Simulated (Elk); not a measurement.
**NbRh with the speed of light scaled**

```xyz
2
Lattice="2.8420 0.0000 0.0000 0.0000 2.8420 0.0000 0.0000 0.0000 3.8090" Properties=species:S:1:pos:R:3 pbc="T T T"
Nb    0.0000    0.0000    0.0000
Rh    1.4210    1.4210    1.9045
```

The cell is entry 2310202 of the Crystallography Open Database, unrelaxed.

Level of theory: DFT with PBEsol, with spin–orbit coupling, in Elk 11.2.3 (with local patches); a Γ-centred 11×11×8 k mesh, Fermi–Dirac smearing of 0.054 eV, R·Kmax = 7.5, lmax = 8, sphere radii Nb 2.48, Rh 2.48 bohr, no spin polarisation. all-electron APW+lo with Dirac cores.

Elk's basis wasn't converged run by run.

The speed of light is multiplied by the factor in the first column at a fixed cell: 100 is the non-relativistic limit, and factors under 1 make relativity stronger than in nature. Core levels are depths below the Fermi level (valence top where gapped).

```tsv
c/c0	Rh 3s (eV)	Rh 3p splitting (eV)	sphere electrons − Z, Rh
1	592.2	24.87	-1.093
1.15	584.3	18.46	-1.085
1.3	579.1	14.27	?
5	562.5	0.93	-1.061
100	561.4	0.00	-1.060
```

Question: What belongs in the row "1.3", column "sphere electrons − Z, Rh"?

Answer: -1.080.

Question: How does the Rh 3p splitting scale with c?

Answer: From c/c0 = 1 to 5 it falls from 24.87 to 0.93 eV, a power of c^-2.04. First-order theory gives c^−2, which holds well here.

Run times: 5 timed runs behind this (inputs of 2 atoms) took 3.8 to 4.9 min of wall time each (median 4 min), on one thread of Arm Neoverse N1. Launch command: `OMP_NUM_THREADS=1 elk`. The hosts were shared with other jobs.
